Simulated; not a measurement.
# Relaxing SrBi₂O₆

Computed with DFT PBE, scalar-relativistic, plane waves, PAW. Cutoff 420 eV, Γ-centred k mesh, Gaussian smearing, no spin polarisation in the final step.

The start is a database structure of SrBi₂O₆, space group P-31m (No. 162).

```xyz
9
Lattice="5.5406 0.0000 0.0000 -2.7703 4.7983 0.0000 0.0000 0.0000 5.3400" Properties=species:S:1:pos:R:3 pbc="T T T"
Sr    0.0000    0.0000    0.0000
Bi    0.0000    3.1989    2.6700
Bi    2.7703    1.5994    2.6700
O     3.4784    0.0000    1.4760
O    -1.7392    3.0124    1.4760
O     1.0311    1.7859    1.4760
O    -1.0311    1.7859    3.8640
O     2.0622    0.0000    3.8640
O     1.7392    3.0124    3.8640
```

Steps on the 6×6×4 mesh (9 atoms). 4 of 4 steps are shown, and the free energy counts from the last. Trial steps that were taken back and renewals of the plane-wave basis can be among the rows.

| step | ΔF (meV/atom) | V (Å³/atom) | P (GPa) | largest force component (eV/Å) |
| --- | --- | --- | --- | --- |
| 1 | 12.7 | 15.77 | 5.03 | 0.111 |
| 2 | 17.1 | 17.22 | -2.08 | 0.388 |
| 3 | 3.6 | 16.60 | -0.02 | 0.039 |
| 4 | 0.0 | 16.60 | 0.33 | 0.039 |

A final relaxation ran on a 6×6×6 mesh. The relaxed crystal, P-31m (No. 162):

```cif
data_structure
_symmetry_space_group_name_H-M 'P-31m'
_symmetry_Int_Tables_number 162
_cell_length_a 5.6390
_cell_length_b 5.6390
_cell_length_c 5.4378
_cell_angle_alpha 90.000
_cell_angle_beta 90.000
_cell_angle_gamma 120.000
_cell_volume 149.75
loop_
_atom_site_label
_atom_site_type_symbol
_atom_site_symmetry_multiplicity
_atom_site_Wyckoff_symbol
_atom_site_fract_x
_atom_site_fract_y
_atom_site_fract_z
_atom_site_occupancy
Sr1 Sr 1 a 0.00000 0.00000 0.00000 1
Bi1 Bi 2 d 0.33333 0.66667 0.50000 1
O1 O 6 k 0.62973 0.00000 0.28202 1
```

For SrBi₂O₆, the volume per atom is 16.64 Å³, the density is 6.67 g/cm³ and the energy over the elements is -1.357 eV/atom. The gap on the 6×6×6 mesh is 1.19 eV.

Energies over the elements count from the elements' standard structures at the same level (O₂ as a molecule), with no empirical corrections.

The final run used a 6×6×6 mesh on its 9-atom cell and 0.02 eV smearing. Spin–orbit coupling is left out.

Symmetry constrained the relaxation, so the result can be a saddle point.

Cost: 3 runs of about 2 core-minutes in all, on Arm Neoverse V1 (shared hosts).